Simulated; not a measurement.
# Band structure of CuI

```xyz
4
Lattice="4.3100 0.0000 0.0000 -2.1550 3.7326 0.0000 0.0000 0.0000 7.0900" Properties=species:S:1:pos:R:3 pbc="T T T"
Cu    0.0000    2.4884    0.0000
Cu    2.1550    1.2442    3.5450
I     0.0000    2.4884    2.7296
I     2.1550    1.2442    6.2747
```

Atom numbers follow the list: Cu1, Cu2, I3, I4.

The cell comes from COD entry 9008867, which wasn't checked; take it as a given geometry.

Spin–orbit coupling is left out, though it moves levels of the heavy atoms by tenths of an eV or more.

Computed with DFT, PBEsol, all-electron LAPW, scalar-relativistic.

Sampling and basis: a Γ-centred 11×11×6 k mesh, Fermi–Dirac smearing of 0.03 eV, basis error target 1 meV/atom, no spin polarisation.

Points in fractions of the reciprocal vectors of this cell: Γ (0, 0, 0), M (0.5, 0, 0), K (0.333, 0.333, 0), A (0, 0, 0.5), L (0.5, 0, 0.5), H (0.333, 0.333, 0.5). The path runs Γ–M–K–Γ–A–L–H–A–L. Energies are in eV from the top of the valence band; (×n) counts levels within 4 meV of each other, which need not be degenerate by symmetry.

Question: Metal or insulator at this level of theory?

Answer: An insulator or semiconductor: gap 0.99 eV, direct at Γ.

Question: Tabulate bands 40 to 47, counted from the lowest band of the run, along the path.

Answer: 
| k (1/Å) | point | band 40 | band 41 | band 42 | band 43 | band 44 | band 45 | band 46 | band 47 |
| --- | --- | --- | --- | --- | --- | --- | --- | --- | --- |
| 0.00 | Γ | -0.60 | -0.60 | -0.16 | 0.00 | 0.00 | 0.99 | 1.81 | 4.82 |
| 0.12 |  | -0.75 | -0.66 | -0.24 | -0.18 | -0.04 | 1.29 | 2.05 | 4.63 |
| 0.24 |  | -1.04 | -0.80 | -0.60 | -0.27 | -0.15 | 1.82 | 2.52 | 4.37 |
| 0.36 |  | -1.31 | -0.98 | -0.92 | -0.41 | -0.30 | 2.30 | 2.79 | 4.39 |
| 0.48 |  | -1.50 | -1.19 | -1.16 | -0.59 | -0.47 | 2.61 | 2.77 | 4.44 |
| 0.60 |  | -1.57 | -1.43 | -1.30 | -0.76 | -0.62 | 2.66 | 2.76 | 4.24 |
| 0.72 |  | -1.63 | -1.53 | -1.40 | -0.88 | -0.73 | 2.59 | 2.79 | 4.06 |
| 0.84 | M | -1.72 | -1.52 | -1.44 | -0.93 | -0.77 | 2.57 | 2.79 | 3.99 |
| 0.91 |  | -1.71 | -1.52 | -1.44 | -0.95 | -0.79 | 2.66 | 2.86 | 3.98 |
| 0.98 |  | -1.69 | -1.52 | -1.43 | -1.00 | -0.84 | 2.91 | 3.05 | 3.94 |
| 1.05 |  | -1.66 | -1.51 | -1.42 | -1.08 | -0.90 | 3.28 | 3.29 | 3.87 |
| 1.12 |  | -1.62 | -1.52 | -1.39 | -1.16 | -0.98 | 3.49 | 3.70 | 3.84 |
| 1.19 |  | -1.58 | -1.52 | -1.35 | -1.23 | -1.06 | 3.50 | 3.96 | 4.06 |
| 1.26 |  | -1.54 | -1.53 | -1.30 | -1.28 | -1.15 | 3.45 | 4.12 | 4.24 |
| 1.33 | K | -1.53 | -1.53 | -1.29 | -1.24 | -1.24 | 3.42 | 4.23 | 4.23 |
| 1.47 |  | -1.59 | -1.49 | -1.41 | -1.16 | -1.08 | 3.53 | 3.93 | 4.25 |
| 1.61 |  | -1.64 | -1.51 | -1.41 | -0.97 | -0.88 | 3.54 | 3.85 | 4.03 |
| 1.74 |  | -1.55 | -1.45 | -1.28 | -0.73 | -0.67 | 3.11 | 3.68 | 4.34 |
| 1.88 |  | -1.38 | -1.16 | -1.04 | -0.47 | -0.46 | 2.60 | 3.26 | 4.20 |
| 2.02 |  | -1.11 | -0.90 | -0.69 | -0.31 | -0.22 | 2.00 | 2.71 | 4.27 |
| 2.16 |  | -0.79 | -0.68 | -0.29 | -0.19 | -0.05 | 1.37 | 2.11 | 4.59 |
| 2.30 | Γ | -0.60 | -0.60 | -0.16 | 0.00 | 0.00 | 0.99 | 1.81 | 4.82 |
| 2.36 |  | -0.60 | -0.60 | -0.24 | -0.01 | -0.01 | 1.09 | 1.82 | 4.83 |
| 2.43 |  | -0.58 | -0.58 | -0.41 | -0.03 | -0.03 | 1.33 | 1.85 | 4.82 |
| 2.49 |  | -0.60 | -0.55 | -0.55 | -0.07 | -0.07 | 1.60 | 1.89 | 4.71 |
| 2.55 |  | -0.78 | -0.50 | -0.50 | -0.13 | -0.13 | 1.86 | 1.95 | 4.64 |
| 2.62 |  | -0.95 | -0.45 | -0.45 | -0.19 | -0.19 | 2.02 | 2.04 | 4.69 |
| 2.68 |  | -1.10 | -0.39 | -0.39 | -0.25 | -0.25 | 2.08 | 2.12 | 4.88 |
| 2.74 | A | -1.23 | -0.32 | -0.32 | -0.32 | -0.32 | 2.13 | 2.13 | 5.19 |
| 2.86 |  | -1.23 | -0.47 | -0.47 | -0.37 | -0.37 | 2.35 | 2.35 | 4.74 |
| 2.98 |  | -1.24 | -0.76 | -0.76 | -0.50 | -0.50 | 2.80 | 2.80 | 4.36 |
| 3.10 |  | -1.29 | -0.99 | -0.99 | -0.67 | -0.67 | 2.99 | 2.99 | 4.26 |
| 3.22 |  | -1.43 | -1.08 | -1.08 | -0.84 | -0.84 | 2.85 | 2.85 | 4.22 |
| 3.34 |  | -1.58 | -1.10 | -1.10 | -0.99 | -0.99 | 2.65 | 2.65 | 4.05 |
| 3.46 |  | -1.69 | -1.11 | -1.11 | -1.09 | -1.09 | 2.51 | 2.51 | 3.89 |
| 3.58 | L | -1.74 | -1.13 | -1.13 | -1.11 | -1.11 | 2.47 | 2.47 | 3.83 |
| 3.65 |  | -1.74 | -1.18 | -1.18 | -1.08 | -1.08 | 2.52 | 2.52 | 3.87 |
| 3.72 |  | -1.72 | -1.25 | -1.25 | -1.06 | -1.06 | 2.67 | 2.67 | 4.00 |
| 3.79 |  | -1.70 | -1.33 | -1.33 | -1.05 | -1.05 | 2.85 | 2.85 | 4.22 |
| 3.86 |  | -1.67 | -1.40 | -1.40 | -1.04 | -1.04 | 3.00 | 3.00 | 4.54 |
| 3.93 |  | -1.65 | -1.45 | -1.45 | -1.04 | -1.04 | 3.10 | 3.10 | 4.87 |
| 4.00 |  | -1.62 | -1.50 | -1.50 | -1.04 | -1.04 | 3.15 | 3.15 | 5.03 |
| 4.07 | H | -1.61 | -1.52 | -1.52 | -1.04 | -1.04 | 3.16 | 3.16 | 5.05 |
| 4.21 |  | -1.64 | -1.46 | -1.46 | -1.04 | -1.04 | 3.15 | 3.15 | 5.00 |
| 4.35 |  | -1.63 | -1.35 | -1.35 | -1.03 | -1.03 | 3.18 | 3.18 | 4.75 |
| 4.49 |  | -1.50 | -1.20 | -1.20 | -0.98 | -0.98 | 3.28 | 3.28 | 4.44 |
| 4.63 |  | -1.33 | -1.06 | -1.06 | -0.81 | -0.81 | 3.32 | 3.32 | 4.16 |
| 4.76 |  | -1.25 | -0.83 | -0.83 | -0.57 | -0.57 | 2.98 | 2.98 | 4.24 |
| 4.90 |  | -1.23 | -0.51 | -0.51 | -0.39 | -0.39 | 2.42 | 2.42 | 4.67 |
| 5.04 | A | -1.23 | -0.32 | -0.32 | -0.32 | -0.32 | 2.13 | 2.13 | 5.19 |

Kohn–Sham gaps of semilocal functionals usually fall short of measured ones.

Time and hardware: the run behind this (4 atoms in its input) took 5.4 min of wall time on one thread of Arm Neoverse V2, with a peak memory of 0.76 GiB. Launch command: `dft run input.yaml --threads 1 --pin off --max-ram 6144MiB --backend cpu --events-out ev --progress --plain --runs-dir out`. The host was shared with other jobs. The program was a development build.
